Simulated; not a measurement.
The system is LaC2.

```
La C
1.0
    -1.96700    1.96700    3.28600
     1.96700   -1.96700    3.28600
     1.96700    1.96700   -3.28600
La C
1 2
Direct
  0.00000 0.00000 0.00000
  0.59700 0.59700 0.00000
  0.40300 0.40300 0.00000
```

```yaml
Program: an electronic-structure code
Task: single point
Functional: PBEsol
Potentials_or_basis: all-electron LAPW, scalar-relativistic
Cutoff: 654 eV (chosen from the basis error)
Basis_error_allowed: 0.001 eV/atom
k_mesh: 10 × 10 × 10
Occupations: fermi-dirac, width 0.05 eV
Spin: no spin polarisation
```

On this cell: pressure -1.1 GPa; largest force 1.282 eV/Å; band gap on the k mesh none (metal or under the smearing width).

The same run follows on a disturbed copy (atoms moved at random, drawn with an rms of 0.05 Å):

```xyz
3
Lattice="-1.9670 1.9670 3.2860 1.9670 -1.9670 3.2860 1.9670 1.9670 -3.2860" Properties=species:S:1:pos:R:3 pbc="T T T"
La    0.0027   -0.0396   -0.0087
C     0.0189   -0.0361    3.9078
C    -0.0197    0.0039    2.6208
```

Q: What changes?

A: The energy (extrapolated to zero smearing) moves by -1.5 meV/atom; pressure -2.1 GPa; largest force 0.484 eV/Å; band gap on the k mesh none (metal or under the smearing width).

Forces in eV/Å, atoms in the order of the input:
```
La  -0.018  0.134 -0.100
C   -0.086  0.031  0.476
C    0.104 -0.165 -0.376
```

Stress tensor (GPa, compression positive):
```
-2.50 -0.04  0.22
-0.04 -2.52 -0.22
 0.22 -0.22 -1.17
```

Caveats: forces of over 1 eV/Å show positions far from the minimum, so gaps and moduli don't describe the material at rest (some runs).

Of two timed runs behind this (PBEsol single point; inputs of 3 atoms), the shorter took 16 s of wall time and the longer 2.3 min, on 4 threads of Intel Xeon 6975P-C (Granite Rapids). Launch command: `dft run input.yaml --threads 4 --pin off --max-ram 12288MiB --backend cpu --events-out ev --progress --plain --runs-dir out`. The hosts were shared, and the program was a development build.
